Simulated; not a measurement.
## Spin–orbit splittings in AgI

```
Ag I
1.0
     0.00000    3.08450    3.08450
     3.08450    0.00000    3.08450
     3.08450    3.08450    0.00000
Ag I
1 1
Direct
  0.00000 0.00000 0.00000
  0.50000 0.50000 0.50000
```

Atom numbers follow the list: Ag1, I2.

The conventional cell has a = 6.169 Å, b = 6.169 Å, c = 6.169 Å, α = 90.00°, β = 90.00°, γ = 90.00°. Around Ag (atom 1) lie 6 I at 3.08 Å. Around I (atom 2) lie 6 Ag at 3.08 Å.

The cell is the one relaxed in the Materials Project (mp-22919), not relaxed further here; entries there can be hypothetical.

All numbers are computed: DFT, LDA, all-electron LAPW, scalar-relativistic; DFT, LDA, all-electron LAPW, Dirac equation with spin-orbit coupling.

Settings: a Γ-centred 9×9×9 k mesh, Fermi–Dirac smearing of 0.03 eV, basis error target 0.25 meV/atom, no spin polarisation.

Levels between -8 and 5 eV, each run counted from its own valence-band top. Scalar levels are listed once for both spins; with the coupling every spinor state is counted. Levels near the edges of the range can cross them.

Question: At Γ (0.000, 0.000, 0.000) the scalar-relativistic levels are -3.15 (×2), -3.10 (×3), -1.28 (×3), 0.71. What are they with spin–orbit coupling?

Answer: -3.70 (×4), -3.17 (×4), -3.15 (×2), -2.34 (×2), -1.17 (×4), 0.46 (×2).

Question: At X (0.500, 0.000, 0.500) the scalar-relativistic levels are -3.86, -3.29, -3.04, -2.82 (×2), -2.67, -2.34 (×2), 0.52. What are they with spin–orbit coupling?

Answer: -4.23 (×2), -3.72 (×2), -3.37 (×2), -3.19 (×2), -2.89 (×2), -2.86 (×2), -2.75 (×2), -2.29 (×2), 0.26 (×2).

Question: At L (0.500, 0.500, 0.500) the scalar-relativistic levels are -4.92, -3.99 (×2), -2.90 (×2), -2.58, 0.00 (×2), 3.25. What are they with spin–orbit coupling?

Answer: -5.23 (×2), -4.33 (×2), -4.28 (×2), -3.21 (×2), -3.13 (×2), -2.73 (×2), -0.52 (×2), 0.00 (×2), 2.99 (×2), 4.94 (×2).

Question: Without the coupling the gap is 0.52 eV, indirect from L (0.5, 0.5, 0.5) to X (0.5, 0, 0.5). And with it?

Answer: 0.26 eV, indirect from L (0.5, 0.5, 0.5) to X (0.5, 0, 0.5) (so small a gap may close at points that the mesh and path miss).

Timing: of two timed runs behind this (inputs of 2 atoms), the shorter needed 17 s of wall time and the longer 2.4 min, on one thread (processor not recorded). The program was a development build.
